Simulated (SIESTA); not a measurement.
MnPt3:

```
CELL_PARAMETERS angstrom
3.90000 0.00000 0.00000
0.00000 3.90000 0.00000
0.00000 0.00000 3.90000
ATOMIC_POSITIONS crystal
Pt 0.50000 0.50000 0.00000
Pt 0.50000 0.00000 0.50000
Pt 0.00000 0.50000 0.50000
Mn 0.00000 0.00000 0.00000
```

Program: SIESTA 5.4.2. Alike in all runs: task band structure; level PBEsol; spin collinear, ferromagnetic start; cell as given; k mesh 7 × 7 × 7; smearing fermi-dirac 0.05 eV; grid cutoff 800 Ry; energy shift 0.003 Ry. Hardware: 1 thread of Arm Neoverse V2 (shared host).

Task: Order these runs on this cell by their wall time, lowest first.
A. potentials or basis PseudoDojo 0.4 standard (PBEsol files), DZ (energy shift 0.003 Ry; two zetas on semicore shells)
B. potentials or basis PseudoDojo 0.4 standard (PBEsol files), SZ (energy shift 0.003 Ry)
C. potentials or basis PseudoDojo 0.4 standard (PBEsol files), DZP (energy shift 0.003 Ry; two zetas on semicore shells)
D. potentials or basis PseudoDojo 0.4 standard (PBEsol files), TZDP (energy shift 0.003 Ry; two zetas on semicore shells)

Result: B (46 s), A (94 s), C (190 s), D (410 s).

Caveats: the basis has no polarisation orbitals (some runs).
